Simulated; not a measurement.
The system is YbS.

```
Yb S
1.0
     0.00000    2.83850    2.83850
     2.83850    0.00000    2.83850
     2.83850    2.83850    0.00000
Yb S
1 1
Direct
  0.50000 0.50000 0.50000
  0.00000 0.00000 0.00000
```

* Program: an electronic-structure code
* Task: relaxation of cell and atoms
* Functional: r2SCAN
* Potentials or basis: built-in PAW
* Cutoff: 500 eV (not typed: the program's choice for these potentials)
* k mesh: 8 × 8 × 8
* Occupations: fermi-dirac, width 0.05 eV
* Spin: collinear spin, ferromagnetic start
* Starting moments: [1.0, 0.0] μB

At the start: volume 22.87 Å³/atom.

Problem. How do energy, volume and symmetry change on relaxing?

Solution. It ends after 5 steps and the volume is 21.48 Å³/atom (-6.1 %); space group Fm-3m (No. 225, to 0.05 Å); moment 0.00 μB per cell.

Step by step:
| step | energy change (eV) | largest force (eV/Å) | volume (Å³) |
| --- | --- | --- | --- |
| 1 | 0.0000 | 0.0000 | 45.74 |
| 2 | -0.0227 | 0.0000 | 41.41 |
| 3 | -0.0346 | 0.0000 | 43.11 |
| 4 | -0.0348 | 0.0000 | 42.95 |
| 5 | -0.0345 | 0.0000 | 42.95 |

Final structure:
```xyz
2
Lattice="0.0000 2.7796 2.7796 2.7796 0.0000 2.7796 2.7796 2.7796 0.0000" Properties=species:S:1:pos:R:3 pbc="T T T"
Yb    2.7796    2.7796    2.7796
S     0.0000    0.0000    0.0000
```

Caveat: the magnetic or orbital state may not be the lowest; the plane-wave basis is chosen anew once the cell has moved, so the energies of steps on either side of that aren't comparable; without U or exact exchange the f levels are misplaced, which can shift volumes; the PAW data sets come from PBE, with cores solved anew for the run's functional, which leaves a small shift of forces and pressure; the starting moments weren't kept.

The r2SCAN cell relaxation behind this (2 atoms in its input) needed 26 s of wall time on 2 threads of Arm Neoverse V2, with a peak memory of 0.5 GiB. Command: `dft run input.yaml --threads 2 --pin off --max-ram 5120MiB --backend cpu --events-out ev --progress --plain --runs-dir out`. The host was shared, so the time is rough. The program was a development build.
